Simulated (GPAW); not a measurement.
Wanted: an ASE script for a GPAW 26.7.0 run.

| Property | Result |
| --- | --- |
| Task | relaxation of cell and atoms |
| Functional | PBE |
| Dispersion | D3(BJ) |
| Potentials or basis | GPAW PAW data sets (gpaw-data 1.2.1) |
| Cutoff | 600 eV |
| Basis | pw |
| k mesh | 6 × 6 × 3 |
| Occupations | fermi-dirac, width 0.05 eV |
| Spin | no spin polarisation |
| Target pressure | -2 GPa |
| Maxiter | 150 |
| Optimizer | LBFGS |
| Fmax | 0.01 eV/Å |
| Max steps | 100 |
| Target pressure | -2 GPa |

The structure of GaAs lies in GaAs.xyz:

```xyz
4
Lattice="3.9935904432 0.0000000000 0.0000000000 -1.9967952216 3.4585507761 0.0000000000 0.0000000000 0.0000000000 6.5861091900" Properties=species:S:1:pos:R:3 pbc="T T T"
As     1.9967952218      1.1528502586      5.7563641512
As    -0.0000000002      2.3057005175      2.4633095562
Ga     1.9967952218      1.1528502586      3.2929498759
Ga    -0.0000000002      2.3057005175      6.5860044709
```

Measurements of this composition are mostly on another form, of space group No. 216.

One way to write it, as run:

run.py

```python
from ase.calculators.mixing import SumCalculator
from ase.filters import FrechetCellFilter
from ase.io import read, write
from ase.optimize import LBFGS
from ase.units import GPa
from dftd3.ase import DFTD3
from gpaw import GPAW, PW

atoms = read('GaAs.xyz')

calc = GPAW(mode=PW(600),
            xc='PBE',
            kpts={'size': (6, 6, 3), 'gamma': True},
            occupations={'name': 'fermi-dirac', 'width': 0.05},
            nbands=18,
            convergence={'density': 1e-05, 'energy': 1e-05},
            maxiter=150,
            txt='gpaw.txt')
atoms.calc = SumCalculator([calc, DFTD3(method='pbe', damping='d3bj')])
opt = LBFGS(FrechetCellFilter(atoms, scalar_pressure=-2 * GPa), trajectory='relax.traj', logfile='-')
done = opt.run(fmax=0.01, steps=100)
calc.write('gs.gpw')
write('result.traj', atoms)
print('Converged:', done)
print('Cell:', atoms.cell.cellpar().round(4))
print('Volume:', round(atoms.get_volume(), 4))
print(atoms.get_scaled_positions().round(5))
```

Potentials or basis: GPAW PAW data sets (gpaw-data 1.2.1), pw.

Command:

```console
$ OMP_NUM_THREADS=1 python run.py
```

Results of the run:

* Relaxed volume: 23.92 Å³/atom
* Relaxed cell: a = 4.062 Å, b = 4.062 Å, c = 6.697 Å, α = 90.00°, β = 90.00°, γ = 120.00°
* Space group after relaxing (to 0.05 Å): P6_3mc (No. 186)
* Energy change on relaxing (the enthalpy is what falls): +3.3 meV/atom
* Ionic steps: 6
* Pressure after relaxing: -2.0 GPa
* Largest force after relaxing: 0.006 eV/Å
* Band gap on the k mesh: 0.16 eV, direct
* Dispersion energy per atom: -0.304 eV

Caveat: the real-space grid changes only in steps as the cell moves.

It took 65 s on 1 thread of Arm Neoverse V2, on a shared host, peak memory 0.22 GiB.
